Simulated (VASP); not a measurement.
Set up this calculation in VASP 6.6.1, as the native input.

- Task: single point
- Functional: PBE
- Potentials or basis: VASP PAW PBE potentials, release 64 (Hf_pv, S)
- Cutoff: 520 eV
- k mesh: 8 × 8 × 5
- Occupations: gaussian, width 0.028 eV
- Spin: no spin polarisation
- Further INCAR settings: ALGO = Normal; EDIFF = 1e-07; NBANDS = 18

The structure of HfS2 lies in POSCAR:

```
HfS2
1.0
    3.6396641800      0.0000000000      0.0000000000
   -1.8198320900      3.1520416411      0.0000000000
    0.0000000000      0.0000000000      6.0555624700
Hf S
1 2
Direct
    0.0000000000      0.0000000000      0.0000000000
    0.3333333333      0.6666666667      0.2360479500
    0.6666666667      0.3333333333      0.7639520500
```

The cell is a database's computed one.

One way to write it, as run:

INCAR

```
ALGO     = Normal         # electronic algorithm
EDIFF    = 1E-7           # SCF threshold, eV
ENCUT    = 520            # plane-wave cutoff, eV
GGA      = PE             # functional
ISIF     = 2              # what is computed and relaxed
ISMEAR   = 0              # smearing method
LASPH    = T              # aspherical terms in the spheres
LCHARG   = T              # write CHGCAR
LELF     = T              # ELF
LREAL    = F              # projectors in reciprocal space
LVHAR    = T            
LWAVE    = F              # write WAVECAR
NBANDS   = 18             # bands
NELM     = 60             # most SCF steps
PREC     = Accurate       # precision mode
SIGMA    = 0.028000000000000004 # smearing width, eV
```

KPOINTS

```
k-points
0
Gamma
  8 8 5
```

Potentials or basis: VASP PAW PBE potentials, release 64 (Hf_pv, S).

Launch:

```sh
$ cat potpaw_PBE.64/Hf_pv/POTCAR potpaw_PBE.64/S/POTCAR > POTCAR
$ mpirun -np 1 vasp_std > vasp.out
```

It gave:

```yaml
Pressure: 1.3 GPa
Largest_force: 0.149 eV/Å
Band_gap_on_the_k_mesh: 1.22 eV, indirect (least direct gap 1.93 eV)
```

Caveat: spin-orbit coupling is left out, which moves the levels of the heavy elements; an odd mesh through Γ misses points on the zone boundary, where band edges often lie; this functional lacks dispersion, which binds the layers, so the pressure and a relaxed spacing across them are unreliable.

Wall time 25 s on 1 thread of Intel(R) Xeon(R) 6975P-C (Granite Rapids) (shared host), peak memory 0.2 GiB.
